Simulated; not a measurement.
Crystal: MnRh.

```xyz
2
Lattice="3.0440 0.0000 0.0000 0.0000 3.0440 0.0000 0.0000 0.0000 3.0440" Properties=species:S:1:pos:R:3 pbc="T T T"
Rh    1.5220    1.5220    1.5220
Mn    0.0000    0.0000    0.0000
```

Alike in all runs: program unnamed; functional PBE; potentials or basis built-in PAW; cutoff 420 eV (not typed: the program's choice for these potentials); k mesh 7 × 7 × 7; occupations fermi-dirac, width 0.05 eV.

Problem. Only the start or the spin constraint differs. Which run ends lowest in energy?
A. collinear spin, ferromagnetic start of up to 5.04 μB; fixed moment 5.8
B. collinear spin, ferromagnetic start of up to 4 μB; fixed moment 4.6
C. collinear spin, ferromagnetic start of up to 2.96 μB; fixed moment 3.4
D. collinear spin, ferromagnetic start of up to 2 μB; fixed moment 2.3
E. collinear spin, ferromagnetic start of up to 0.96 μB; fixed moment 1.1
F. collinear spin, program default start; fixed moment 0

Solution. B.

| start | free energy over the lowest (meV/atom) | net moment (μB) | site or absolute moments (μB) | gap |
| --- | --- | --- | --- | --- |
| collinear spin, program default start; fixed moment 0 | 568.8 | 0.00 | - | - |
| collinear spin, ferromagnetic start of up to 0.96 μB; fixed moment 1.1 | 463.0 | 1.10 | Rh -0.29; Mn +1.41 | - |
| collinear spin, ferromagnetic start of up to 6 μB; fixed moment 6.9 | 1418.5 | 6.90 | Rh +1.84; Mn +4.32 | - |
| collinear spin, ferromagnetic start of up to 2 μB; fixed moment 2.3 | 239.4 | 2.30 | Rh -0.26; Mn +2.55 | - |
| collinear spin, ferromagnetic start of up to 2.96 μB; fixed moment 3.4 | 37.6 | 3.40 | Rh +0.18; Mn +3.18 | - |
| collinear spin, ferromagnetic start of up to 5.04 μB; fixed moment 5.8 | 442.8 | 5.80 | Rh +1.29; Mn +4.05 | - |
| collinear spin, ferromagnetic start of up to 4 μB; fixed moment 4.6 | 0.0 | 4.60 | Rh +0.74; Mn +3.65 | - |
| collinear spin, ferromagnetic start of up to 8 μB; fixed moment 9.2 | 5833.3 | 9.20 | Rh +2.84; Mn +4.87 | - |

All polarised runs hold their moment fixed, so the table maps the energy against it. A still lower state may exist.

Caveats: the total moment is fixed, so each spin has its own Fermi level; the starting moments weren't kept (some runs).

Run times: 8 timed runs behind this (PBE single point; inputs of 2 atoms) needed 0.97 to 2.1 s of wall time each (median 1.6 s), on 2 threads of Arm Neoverse V1. Launch command: `dft run input.yaml --threads 2 --pin off --max-ram 5632MiB --backend cpu --events-out ev --progress --plain --runs-dir out`. The hosts were shared, so the times are rough. The program was a development build.
